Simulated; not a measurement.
TlBr:

```
Tl Br
1.0
     3.98000    0.00000    0.00000
     0.00000    3.98000    0.00000
     0.00000    0.00000    3.98000
Tl Br
1 1
Direct
  0.00000 0.00000 0.00000
  0.50000 0.50000 0.50000
```

- Program: an electronic-structure code
- Task: relaxation of cell and atoms
- Functional: revPBE
- Dispersion: D4
- Potentials or basis: built-in PAW
- Cutoff: 420 eV (not typed: the program's choice for these potentials)
- k mesh: 7 × 7 × 7
- Occupations: fermi-dirac, width 0.05 eV
- Spin: no spin polarisation

At the start: volume 31.52 Å³/atom.

Problem. Where does the relaxation end?

Solution. It ends after 5 steps and the volume is 35.46 Å³/atom (+12.5 %); space group Pm-3m (No. 221, to 0.05 Å).

Step by step:
| step | energy change (eV) | largest force (eV/Å) | volume (Å³) |
| --- | --- | --- | --- |
| 1 | 0.0000 | 0.0000 | 63.04 |
| 2 | -0.2436 | 0.0000 | 71.05 |
| 3 | -0.2438 | 0.0000 | 70.95 |
| 4 | -0.2438 | 0.0000 | 70.93 |
| 5 | -0.2446 | 0.0000 | 70.93 |

Final structure:
```yaml
crystal:
  lattice:
    - [4.13944, 0.00000, 0.00000]
    - [0.00000, 4.13944, 0.00000]
    - [0.00000, 0.00000, 4.13944]
  atoms:
    - { symbol: Tl, position: [0.00000, 0.00000, 0.00000] }
    - { symbol: Br, position: [0.50000, 0.50000, 0.50000] }
```

Caveat: the plane-wave basis is chosen anew once the cell has moved, so the energies of steps on either side of that aren't comparable; the volume moved by +13 % from the deposited cell, more than functionals usually miss; the PAW data sets come from PBE, with cores solved anew for the run's functional, which leaves a small shift of forces and pressure.

The revPBE+D4 cell relaxation behind this (2 atoms in its input) took 19 s (wall time) on 2 threads of Intel Xeon at 2.5 GHz (Skylake/Cascade Lake), with a peak memory of 0.35 GiB. The command was `dft run input.yaml --threads 2 --pin off --max-ram 5632MiB --backend cpu --events-out ev --progress --plain --runs-dir out`. The host was shared, and the program was a development build.
